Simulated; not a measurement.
**Which way does YAs + InP ⇌ YP + InAs run?**

Plane-wave DFT with scalar-relativistic PAW potentials, cutoff 500 eV, Γ-centred meshes chosen by cell and gap, Gaussian smearing with energies taken to zero width. Every cell was relaxed (cell and atoms) in a run of its own, within the symmetry of its start. Functional: r2SCAN.

Total energies hold large constants for each element; a whole number of eV per atom of each element is taken off below, which cancels in a balanced reaction.

```tsv
compound	lowest structure computed	structures tried	V (Å³/atom)	gap on mesh (eV)	E (eV per formula unit, common shift removed)
YAs	Fm-3m	1	24.71	0.00	-13.9598
InP	F-43m	5	25.77	1.03	-0.7380
YP	Fm-3m	1	22.95	0.00	-14.6554
InAs	F-43m	4	28.47	0.09	-0.1789
```

Question: Work out the reaction energy at 0 K.

Answer: ΔE = E(YP) + E(InAs) − E(YAs) − E(InP) = -0.136 eV, or -13 kJ per mole of reaction (-34 meV/atom). The right side is lower: Y takes P and In takes As. All four are computed as solids; where they are solids at ordinary conditions entropy changes little. A lower structure that wasn't tried would shift the value, and mixed crystals may lie lower than either side.

Time and hardware: 4 timed runs behind this (r2SCAN cell relaxation; inputs of 2 atoms) took 4.5 to 34 s of wall time each, on 1 to 8 threads of AMD EPYC 9R45 (Zen 5) or Intel Xeon at 2.7 GHz (where recorded). Some hosts were shared, and the program was a development build.
